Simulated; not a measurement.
# RbCl: short molecular dynamics of a 16-atom cell

Aim: follow the atoms of RbCl (Pm-3m) in time, from their lattice sites. Runs: PBE, 40 steps of 2 fs at constant energy, with velocities drawn for 600 K; PBEsol, 30 steps of 1.5 fs under a Langevin thermostat and barostat at 1700 K. The cell is a 2×2×2 supercell of the structure relaxed with r2SCAN.

Method: DFT, plane waves, PAW, no spin polarisation.

### 1 The system as given

The cell holds 16 atoms (Cl8Rb8): a = 7.865 Å, b = 7.865 Å, c = 7.865 Å, α = 90.00°, β = 90.00°, γ = 90.00°.

As a file:

```xyz
16
Lattice="7.8649 0.0000 0.0000 0.0000 7.8649 0.0000 0.0000 0.0000 7.8649" Properties=species:S:1:pos:R:3 pbc="T T T"
Rb    0.0000    0.0000    0.0000
Cl    1.9662    1.9662    1.9662
Rb    0.0000    0.0000    3.9325
Cl    1.9662    1.9662    5.8987
Rb    0.0000    3.9325    0.0000
Cl    1.9662    5.8987    1.9662
Rb    0.0000    3.9325    3.9325
Cl    1.9662    5.8987    5.8987
Rb    3.9325    0.0000    0.0000
Cl    5.8987    1.9662    1.9662
Rb    3.9325    0.0000    3.9325
Cl    5.8987    1.9662    5.8987
Rb    3.9325    3.9325    0.0000
Cl    5.8987    5.8987    1.9662
Rb    3.9325    3.9325    3.9325
Cl    5.8987    5.8987    5.8987
```

### 2 Run 1: PBE

Input file input.yaml:

```yaml
crystal:
  lattice:
    - [7.8649141106, 0.0, 0.0]
    - [0.0, 7.8649141106, 0.0]
    - [0.0, 0.0, 7.8649141106]
  atoms:
    - { symbol: Rb, position: [0.0, 0.0, 0.0] }
    - { symbol: Cl, position: [0.25, 0.25, 0.25] }
    - { symbol: Rb, position: [0.0, 0.0, 0.5] }
    - { symbol: Cl, position: [0.25, 0.25, 0.75] }
    - { symbol: Rb, position: [0.0, 0.5, 0.0] }
    - { symbol: Cl, position: [0.25, 0.75, 0.25] }
    - { symbol: Rb, position: [0.0, 0.5, 0.5] }
    - { symbol: Cl, position: [0.25, 0.75, 0.75] }
    - { symbol: Rb, position: [0.5, 0.0, 0.0] }
    - { symbol: Cl, position: [0.75, 0.25, 0.25] }
    - { symbol: Rb, position: [0.5, 0.0, 0.5] }
    - { symbol: Cl, position: [0.75, 0.25, 0.75] }
    - { symbol: Rb, position: [0.5, 0.5, 0.0] }
    - { symbol: Cl, position: [0.75, 0.75, 0.25] }
    - { symbol: Rb, position: [0.5, 0.5, 0.5] }
    - { symbol: Cl, position: [0.75, 0.75, 0.75] }
kpoints:
  mp_grid: { grid: [2, 2, 2] }
hamiltonian:
  xc: pbe
scf:
  occupations: { method: fermi_dirac, width: 0.052 }
md:
  ensemble: nve
  temperature: 600
  timestep: 2.0
  n_steps: 40
  initial_velocities: maxwell_boltzmann
  seed: 1609
```

Started as:

```sh
$ dft run input.yaml --threads 4 --pin off --max-ram 3686MiB --backend cpu --events-out ev --progress --plain --runs-dir out
```

Log, cut to the lines that bear on the results:

```text
Warning: md: disabling space-group detection — thermal motion breaks the input geometry's symmetry, so no spatial operation reduces the k-mesh or symmetrises the density; time reversal is kept, so that k and −k are solved as one point where they differ and the mesh holds both, and exact [...]
Warning: RAYON_NUM_THREADS=4 ignored (pool sized by the plan → 4); use --threads N
[...]
Pseudopotentials: kind: paw
Pseudopotential: Rb, paw, valence charge 9, recommended cutoff 420 eV (normal), Rb.paw
Pseudopotential: Cl, paw, valence charge 7, recommended cutoff 420 eV (normal), Cl.paw
Functional definition: PBE
[...]
Crystal: 16 atoms, lattice volume = 486.499 Å³
Basis set: ecut = 420 eV, 9459 PW (Γ), exchange–correlation on 108×108×108 points (8 copies of the dense FFT grid, shifted against one another)
Bands: 80, of which v1, the nominal top of the filled ones, is band 64 counted from 1 (63 counted from 0)
Symmetry: 1 space group operations
k-points: 8
[...]
SCF iter   1: F=—  HF=-34805.053428 eV  |F-HF|=—  |Δ(HF+E_count)|=         —  Δρ=4.02e-4  dr2=8.97e-4  ethr=1.77e-3  ⟨swp⟩=12.5  Hψ=3675  notcnv=0  defer=3
[...]
md step     0: t =     0.00 fs  T =   600.0 K  F+E_penalty+E_count = -34805.05459558 eV  E_kin = 1.163340 eV  conserved = -34803.89125558 eV  (6 SCF iters)
[...]
md step    10: t =    20.00 fs  T =   524.8 K  F+E_penalty+E_count = -34804.90872677 eV  E_kin = 1.017505 eV  conserved = -34803.89122208 eV  (6 SCF iters)
[...]
md step    20: t =    40.00 fs  T =   341.0 K  F+E_penalty+E_count = -34804.55226863 eV  E_kin = 0.661219 eV  conserved = -34803.89104958 eV  (6 SCF iters)
[...]
md step    30: t =    60.00 fs  T =   194.3 K  F+E_penalty+E_count = -34804.26766204 eV  E_kin = 0.376768 eV  conserved = -34803.89089375 eV  (5 SCF iters)
[...]
md step    39: t =    78.00 fs  T =   185.0 K  F+E_penalty+E_count = -34804.24978143 eV  E_kin = 0.358750 eV  conserved = -34803.89103124 eV  (2 SCF iters)
[...]
md step    40: t =    80.00 fs  T =   188.7 K  F+E_penalty+E_count = -34804.25695655 eV  E_kin = 0.365907 eV  conserved = -34803.89104918 eV  (5 SCF iters)
SCF converged after 5 iterations
Free energy (F): -34804.256957 eV
[...]
E sigma→0 (E₀):  -34804.256957 eV
Fermi energy:    5.219380 eV
[...]
--- Forces (eV/Å), atoms counted from 1 ---
  atom   1  Rb     0.25146934     0.50134771    -0.33776700
  atom   2  Cl     0.03669787     0.29153302    -0.01751489
  atom   3  Rb    -0.01947506     0.20578906     0.23358689
  atom   4  Cl    -0.28058192     0.19298184    -0.09735272
  atom   5  Rb     0.12237599    -0.19020698    -0.23839580
  atom   6  Cl     0.03543255    -0.28837999     0.04246426
  atom   7  Rb     0.33814931     0.01442074    -0.01714001
  atom   8  Cl    -0.26116008    -0.18038426     0.04488637
[...]
--- MD trajectory: 40 steps, t = 0.0 → 80.0 fs ---
  final state: T = 188.7 K   F+E_penalty+E_count = -34804.25695655 eV   E_kin = 0.365907 eV
  conserved energy: peak-to-peak 3.626e-4 eV (2.266e-5 eV/atom) over 80.0 fs
```

Wall time 3.2 min (4 threads of Arm Neoverse N1, shared host); peak memory 1.4 GiB.

### 3 What the atoms did

The trajectory, every 3 steps (energies from step 0); msd is the mean square displacement from the start, the centre of mass held:

```csv
time (fs),T (K),potential energy change (meV/atom),total energy change (meV/atom),msd Cl (Å²),msd Rb (Å²)
0.0,600,0.0,0.00,0.000,0.000
6.0,593,0.8,0.00,0.001,0.001
12.0,572,3.4,0.00,0.005,0.003
18.0,539,7.4,0.00,0.011,0.006
24.0,494,12.9,0.00,0.019,0.010
30.0,440,19.4,0.01,0.029,0.015
36.0,381,26.6,0.01,0.039,0.021
42.0,322,33.8,0.01,0.049,0.027
48.0,268,40.3,0.02,0.058,0.034
54.0,224,45.6,0.02,0.066,0.041
60.0,194,49.2,0.02,0.072,0.048
66.0,180,51.0,0.02,0.076,0.055
72.0,178,51.2,0.02,0.078,0.061
78.0,185,50.3,0.01,0.079,0.067
80.0,189,49.9,0.01,0.079,0.069
```

time (fs), T (K) and a bar:
```
      0.0        600 ##############################
      4.0        597 ##############################
      6.0        593 ##############################
     10.0        581 #############################
     14.0        562 ###########################
     18.0        539 ##########################
     20.0        525 #########################
     24.0        494 ######################
     28.0        459 ####################
     32.0        421 #################
     34.0        401 ################
     38.0        361 #############
     42.0        322 ##########
     46.0        285 ########
     48.0        268 ######
     52.0        237 ####
     56.0        212 ###
     60.0        194 #
     62.0        188 #
     66.0        180 
     70.0        177 
     74.0        179 
     76.0        182 
     80.0        189 #
```

Pair distribution over the second half of the run:

```csv
r (Å),g Rb–Rb,g Rb–Cl,g Cl–Cl
0.68,0.00,0.00,0.00
0.84,0.00,0.00,0.00
1.00,0.00,0.00,0.00
1.16,0.00,0.00,0.00
1.32,0.00,0.00,0.00
1.48,0.00,0.00,0.00
1.64,0.00,0.00,0.00
1.80,0.00,0.00,0.00
1.96,0.00,0.00,0.00
2.12,0.00,0.00,0.00
2.28,0.00,0.00,0.00
2.44,0.00,0.00,0.00
2.60,0.00,0.00,0.00
2.76,0.00,0.15,0.00
2.92,0.00,0.31,0.00
3.08,0.00,1.81,0.00
3.24,0.06,4.79,0.00
3.40,0.48,7.60,0.00
3.56,0.43,4.26,0.47
3.72,2.63,1.30,2.74
3.88,3.87,0.51,4.51
```

First peaks of g(r) (not always the tallest), and, where a minimum follows, the mean number of second-named atoms round a first-named one up to the next minimum:

```csv
pair,peak (Å),height,minimum (Å),neighbours
Rb–Cl,3.40,7.6,-,-
```

### 4 Frames from the trajectory

Extended XYZ, with forces in eV/Å:

```xyz
16
Lattice="7.865 0.000 0.000 0.000 7.865 0.000 0.000 0.000 7.865" Properties=species:S:1:pos:R:3:forces:R:3 pbc="T T T" time_fs=14.0 T=562 dE=0.0729
Rb   -0.013   -0.050   -0.014    0.050    0.131   -0.091
Cl    1.932    1.910    1.971   -0.008    0.150    0.002
Rb    0.010   -0.028    3.908   -0.005    0.060    0.068
Cl    2.023    1.920    5.939   -0.082    0.119   -0.031
Rb    0.000    3.951    0.031    0.035   -0.052   -0.075
Cl    1.967    5.927    1.979    0.086   -0.141   -0.003
Rb   -0.038    3.945    3.934    0.088   -0.009    0.026
Cl    2.011    5.925    5.893   -0.085   -0.106    0.010
Rb    3.913   -0.028    0.071    0.032    0.021   -0.124
Cl    5.866    1.994    1.974    0.038    0.060   -0.055
Rb    3.904    0.097    3.919    0.060   -0.171    0.067
Cl    5.928    1.967    5.851    0.014    0.030    0.096
Rb    3.944    3.902   -0.018   -0.009    0.044    0.007
Cl    6.014    6.013    1.897   -0.201   -0.213    0.103
Rb    3.951    3.890    3.941   -0.067    0.142   -0.019
Cl    5.859    5.926    5.853    0.054   -0.066    0.018
16
Lattice="7.865 0.000 0.000 0.000 7.865 0.000 0.000 0.000 7.865" Properties=species:S:1:pos:R:3:forces:R:3 pbc="T T T" time_fs=26.0 T=477 dE=0.2395
Rb   -0.023   -0.090   -0.027    0.158    0.293   -0.235
Cl    1.902    1.869    1.975   -0.022    0.270   -0.008
Rb    0.018   -0.051    3.889   -0.002    0.116    0.145
Cl    2.068    1.886    5.972   -0.144    0.205   -0.043
Rb    0.001    3.965    0.057    0.067   -0.100   -0.128
Cl    1.971    5.946    1.990    0.141   -0.250   -0.001
Rb   -0.069    3.955    3.936    0.154   -0.007    0.036
Cl    2.046    5.944    5.889   -0.149   -0.180    0.019
Rb    3.897   -0.052    0.129    0.051    0.038   -0.226
Cl    5.839    2.020    1.978    0.073    0.096   -0.100
Rb    3.881    0.177    3.909    0.114   -0.326    0.126
Cl    5.954    1.968    5.813    0.029    0.050    0.167
Rb    3.954    3.877   -0.033   -0.022    0.078    0.001
Cl    6.104    6.103    1.842   -0.401   -0.425    0.228
Rb    3.966    3.856    3.947   -0.142    0.252   -0.012
Cl    5.827    5.946    5.815    0.095   -0.109    0.032
16
Lattice="7.865 0.000 0.000 0.000 7.865 0.000 0.000 0.000 7.865" Properties=species:S:1:pos:R:3:forces:R:3 pbc="T T T" time_fs=40.0 T=341 dE=0.5023
Rb   -0.031   -0.131   -0.048    0.339    0.513   -0.461
Cl    1.867    1.834    1.980   -0.037    0.375   -0.028
Rb    0.028   -0.075    3.869    0.005    0.175    0.237
Cl    2.114    1.856    6.009   -0.205    0.274   -0.046
Rb    0.003    3.981    0.084    0.100   -0.152   -0.177
Cl    1.983    5.956    2.002    0.172   -0.343    0.008
Rb   -0.102    3.967    3.939    0.222    0.002    0.036
Cl    2.080    5.957    5.884   -0.208   -0.236    0.027
Rb    3.880   -0.079    0.193    0.071    0.061   -0.334
Cl    5.812    2.056    1.978    0.112    0.102   -0.143
Rb    3.857    0.264    3.900    0.177   -0.504    0.188
Cl    5.985    1.972    5.778    0.038    0.056    0.229
Rb    3.965    3.849   -0.051   -0.038    0.117   -0.010
Cl    6.189    6.186    1.789   -0.655   -0.675    0.414
Rb    3.980    3.821    3.955   -0.227    0.374    0.007
Cl    5.794    5.964    5.772    0.134   -0.137    0.052
16
Lattice="7.865 0.000 0.000 0.000 7.865 0.000 0.000 0.000 7.865" Properties=species:S:1:pos:R:3:forces:R:3 pbc="T T T" time_fs=54.0 T=224 dE=0.7295
Rb   -0.032   -0.161   -0.079    0.466    0.662   -0.619
Cl    1.829    1.818    1.983   -0.038    0.418   -0.044
Rb    0.037   -0.096    3.854    0.008    0.212    0.297
Cl    2.149    1.840    6.043   -0.249    0.294   -0.048
Rb    0.007    3.992    0.107    0.124   -0.189   -0.211
Cl    2.004    5.947    2.015    0.157   -0.383    0.022
Rb   -0.130    3.979    3.943    0.277    0.013    0.025
Cl    2.102    5.957    5.881   -0.248   -0.252    0.035
Rb    3.864   -0.105    0.249    0.093    0.087   -0.422
Cl    5.790    2.096    1.971    0.141    0.061   -0.159
Rb    3.836    0.340    3.895    0.234   -0.658    0.229
Cl    6.019    1.979    5.755    0.032    0.040    0.266
Rb    3.975    3.824   -0.069   -0.047    0.162   -0.013
Cl    6.240    6.234    1.759   -0.815   -0.818    0.543
Rb    3.989    3.795    3.963   -0.294    0.489    0.021
Cl    5.768    5.975    5.732    0.162   -0.138    0.080
16
Lattice="7.865 0.000 0.000 0.000 7.865 0.000 0.000 0.000 7.865" Properties=species:S:1:pos:R:3:forces:R:3 pbc="T T T" time_fs=66.0 T=180 dE=0.8155
Rb   -0.024   -0.175   -0.116    0.433    0.648   -0.576
Cl    1.795    1.822    1.983   -0.017    0.392   -0.043
Rb    0.046   -0.109    3.847    0.001    0.220    0.298
Cl    2.168    1.839    6.071   -0.273    0.268   -0.061
Rb    0.013    3.999    0.123    0.131   -0.202   -0.228
Cl    2.028    5.924    2.027    0.111   -0.366    0.034
Rb   -0.149    3.989    3.947    0.313    0.019    0.007
Cl    2.111    5.947    5.880   -0.265   -0.233    0.041
Rb    3.852   -0.125    0.290    0.114    0.113   -0.476
Cl    5.777    2.134    1.958    0.149   -0.009   -0.143
Rb    3.822    0.393    3.894    0.270   -0.753    0.242
Cl    6.049    1.987    5.746    0.011    0.012    0.273
Rb    3.983    3.805   -0.085   -0.047    0.208   -0.005
Cl    6.249    6.240    1.755   -0.778   -0.772    0.506
Rb    3.992    3.781    3.970   -0.324    0.570    0.020
Cl    5.753    5.979    5.701    0.172   -0.116    0.112
16
Lattice="7.865 0.000 0.000 0.000 7.865 0.000 0.000 0.000 7.865" Properties=species:S:1:pos:R:3:forces:R:3 pbc="T T T" time_fs=80.0 T=189 dE=0.7976
Rb   -0.007   -0.178   -0.171    0.251    0.501   -0.338
Cl    1.755    1.846    1.982    0.037    0.292   -0.018
Rb    0.056   -0.121    3.845   -0.019    0.206    0.234
Cl    2.177    1.851    6.099   -0.281    0.193   -0.097
Rb    0.023    4.003    0.137    0.122   -0.190   -0.238
Cl    2.062    5.878    2.042    0.035   -0.288    0.042
Rb   -0.165    4.002    3.951    0.338    0.014   -0.017
Cl    2.108    5.924    5.881   -0.261   -0.180    0.045
Rb    3.840   -0.146    0.328    0.133    0.143   -0.509
Cl    5.770    2.177    1.936    0.133   -0.116   -0.085
Rb    3.812    0.440    3.899    0.293   -0.809    0.233
Cl    6.084    1.997    5.749   -0.032   -0.029    0.250
Rb    3.991    3.788   -0.103   -0.034    0.266    0.020
Cl    6.222    6.211    1.774   -0.560   -0.560    0.319
Rb    3.988    3.777    3.979   -0.321    0.626    0.001
Cl    5.744    5.978    5.670    0.166   -0.069    0.159
```

### 5 Run 2: PBEsol

input.yaml, as its differences from that of step 2:

```diff
@@ -25,11 +25,11 @@
 hamiltonian:
-  xc: pbe
+  xc: pbesol
 scf:
-  occupations: { method: fermi_dirac, width: 0.052 }
+  occupations: { method: fermi_dirac, width: 0.146 }
 md:
-  ensemble: nve
-  temperature: 600
-  timestep: 2.0
-  n_steps: 40
+  ensemble: npt_langevin
+  temperature: 1700
+  timestep: 1.5
+  n_steps: 30
   initial_velocities: maxwell_boltzmann
-  seed: 1609
+  seed: 3896
```

Started as:

```sh
$ dft run input.yaml --threads 4 --pin off --max-ram 3686MiB --backend cpu --events-out ev --progress --plain --runs-dir out
```

Log, cut to the lines that bear on the results:

```text
Warning: md: disabling space-group detection — thermal motion breaks the input geometry's symmetry, so no spatial operation reduces the k-mesh or symmetrises the density; time reversal is kept, so that k and −k are solved as one point where they differ and the mesh holds both, and exact [...]
Warning: RAYON_NUM_THREADS=4 ignored (pool sized by the plan → 4); use --threads N
band count auto-derived: 82 (N_el = 128.0; filled up to band 64; 80 by the electrons, moments and atoms)
[...]
[... 3 set-up lines as earlier in the session ...]
Functional definition: PBEsol
[...]
Crystal: 16 atoms, lattice volume = 486.499 Å³
Basis set: ecut = 420 eV (smoothed over ±3.0 %; plane waves to 437.0 eV, density to 1747.9 eV), 10059 PW (Γ), exchange–correlation on 108×108×108 points (8 copies of the dense FFT grid, shifted against one another)
Bands: 82, of which v1, the nominal top of the filled ones, is band 64 counted from 1 (63 counted from 0)
[... 1 set-up line as earlier in the session ...]
k-points: 8
[...]
SCF iter   1: F=—  HF=-34252.899118 eV  |F-HF|=—  |Δ(HF+E_count)|=         —  Δρ=3.63e-3  dr2=1.01e-1  ethr=1.77e-3  ⟨swp⟩=12.4  Hψ=3529  notcnv=0
[...]
md step     0: t =     0.00 fs  T =  1593.8 K  F+E_penalty+E_count = -34252.87288643 eV  E_kin = 3.296130 eV  conserved = -34250.48315335 eV  P_inst = 0.0961 GPa  V = 486.4990 Å³  selection 1  (6 SCF iters)
[...]
md step     4: t =     6.00 fs  T =  1296.0 K  F+E_penalty+E_count = -34252.83335810 eV  E_kin = 2.680378 eV  conserved = -34250.48302307 eV  P_inst = -0.0293 GPa  V = 487.4216 Å³  selection 1  (6 SCF iters)
md step     5: t =     7.50 fs  T =  1282.6 K  F+E_penalty+E_count = -34252.81460818 eV  E_kin = 2.652528 eV  conserved = -34250.48299995 eV  P_inst = -0.0202 GPa  V = 487.5930 Å³  selection 1  (4 SCF iters)
```

### 6 More of the same log: npt_langevin at 1700 K

Output, continued, cut to the lines that bear on the results:

```text
md step     6: t =     9.00 fs  T =  1231.7 K  F+E_penalty+E_count = -34252.79288726 eV  E_kin = 2.547407 eV  conserved = -34250.48299521 eV  P_inst = -0.0217 GPa  V = 487.6952 Å³  selection 1  (4 SCF iters)
[...]
md step    12: t =    18.00 fs  T =  1159.1 K  F+E_penalty+E_count = -34252.58925961 eV  E_kin = 2.397128 eV  conserved = -34250.48292519 eV  P_inst = 0.1166 GPa  V = 489.2577 Å³  selection 1  (4 SCF iters)
[...]
md step    18: t =    27.00 fs  T =  1105.8 K  F+E_penalty+E_count = -34252.28730102 eV  E_kin = 2.286930 eV  conserved = -34250.48293734 eV  P_inst = 0.3528 GPa  V = 491.2688 Å³  selection 1  (4 SCF iters)
[...]
md step    24: t =    36.00 fs  T =  1136.4 K  F+E_penalty+E_count = -34251.90537172 eV  E_kin = 2.350157 eV  conserved = -34250.48291425 eV  P_inst = 0.6697 GPa  V = 494.1033 Å³  selection 1  (4 SCF iters)
[...]
  atom   4  Cl     0.15130908    -0.58121964    -0.36240976
  atom   5  Rb    -0.47773878     0.61520201    -0.20852177
  atom   6  Cl     0.05766060     0.54703389     0.02897678
  atom   7  Rb     0.34806447     0.04096515    -0.17608774
  atom   8  Cl    -0.76935506     0.19101008     0.27656866
[...]
--- Stress (GPa, compression-positive) ---
        0.640412      -0.092842       0.080364
       -0.092842       0.510818      -0.162526
        0.080364      -0.162526       0.547528
  P = ⅓ Tr σ = 0.5663 GPa (5.663 kbar)
--- MD trajectory: 30 steps, t = 0.0 → 45.0 fs ---
  final state: T = 908.7 K   F+E_penalty+E_count = -34251.50332823 eV   E_kin = 1.879310 eV
  conserved energy: peak-to-peak 3.680e-4 eV (2.300e-5 eV/atom) over 45.0 fs
  cell: V = 494.7633 Å³ at the end; means of 31 rows, the approach among them: V = 490.5883 Å³, P_inst = 0.3374 GPa
  mean static stress (GPa): xx -0.1649  yy -0.2223  zz -0.2099  yz -0.0615  xz 0.0343  xy -0.0342
  the result is of one more SCF, on plane waves selected at the last cell: its energy does not rank with the rows'
```

Run time: 3.5 min. Hardware: 4 threads of Arm Neoverse N1, shared host; peak memory 1.4 GiB.

### 7 What the atoms did

One step in 2; energies are changes from step 0; msd is the mean square displacement from the start, the centre of mass held:

```csv
time (fs),T (K),potential energy change (meV/atom),conserved energy change (meV/atom),volume (Å³/atom),pressure (GPa),msd Cl (Å²),msd Rb (Å²)
0.0,1594,0.0,0.00,30.41,0.1,0.000,0.000
3.0,1570,0.7,0.00,30.42,0.1,0.001,0.000
6.0,1296,2.5,0.01,30.46,0.0,0.004,0.001
9.0,1232,5.0,0.01,30.48,0.0,0.008,0.003
12.0,1151,8.3,0.01,30.50,0.0,0.014,0.005
15.0,1259,12.6,0.01,30.53,0.1,0.021,0.008
18.0,1159,17.7,0.01,30.58,0.1,0.029,0.011
21.0,1121,23.3,0.01,30.61,0.2,0.038,0.014
24.0,1104,29.7,0.01,30.65,0.3,0.048,0.018
27.0,1106,36.6,0.01,30.70,0.4,0.059,0.022
30.0,1123,44.3,0.01,30.77,0.5,0.072,0.027
33.0,1217,52.3,0.01,30.85,0.6,0.084,0.032
36.0,1136,60.5,0.01,30.88,0.7,0.096,0.037
39.0,1199,69.5,0.02,30.91,0.8,0.110,0.043
42.0,988,78.2,0.02,30.92,0.9,0.123,0.050
45.0,909,85.6,0.02,30.92,1.0,0.133,0.056
```

time (fs), T (K) and a bar:
```
      0.0       1594 ##############################
      1.5       1420 ######################
      4.5       1375 ####################
      6.0       1296 #################
      7.5       1283 ################
     10.5       1213 #############
     12.0       1151 ###########
     13.5       1218 ##############
     15.0       1259 ###############
     18.0       1159 ###########
     19.5       1095 ########
     21.0       1121 #########
     24.0       1104 #########
     25.5       1170 ###########
     27.0       1106 #########
     30.0       1123 #########
     31.5       1101 ########
     33.0       1217 ##############
     34.5       1069 #######
     37.5       1218 ##############
     39.0       1199 #############
     40.5       1085 ########
     43.5        957 ##
     45.0        909
```

Pair distribution over the second half of the run:

```csv
r (Å),g Rb–Rb,g Rb–Cl,g Cl–Cl
0.68,0.00,0.00,0.00
0.84,0.00,0.00,0.00
1.00,0.00,0.00,0.00
1.16,0.00,0.00,0.00
1.32,0.00,0.00,0.00
1.48,0.00,0.00,0.00
1.64,0.00,0.00,0.00
1.80,0.00,0.00,0.00
1.96,0.00,0.00,0.00
2.12,0.00,0.00,0.00
2.28,0.00,0.00,0.00
2.44,0.00,0.00,0.00
2.60,0.00,0.00,0.00
2.76,0.00,0.06,0.00
2.92,0.00,0.41,0.00
3.08,0.00,2.12,0.00
3.24,0.00,5.38,0.00
3.40,0.00,5.05,1.01
3.56,0.04,5.14,2.16
3.72,2.70,2.07,1.75
3.88,3.70,0.75,2.58
```

First peaks of g(r) (not always the tallest), and, where a minimum follows, the mean number of second-named atoms round a first-named one up to the next minimum:

```csv
pair,peak (Å),height,minimum (Å),neighbours
Rb–Cl,3.32,5.5,-,-
```

(Part 1 of 2 ends here.)
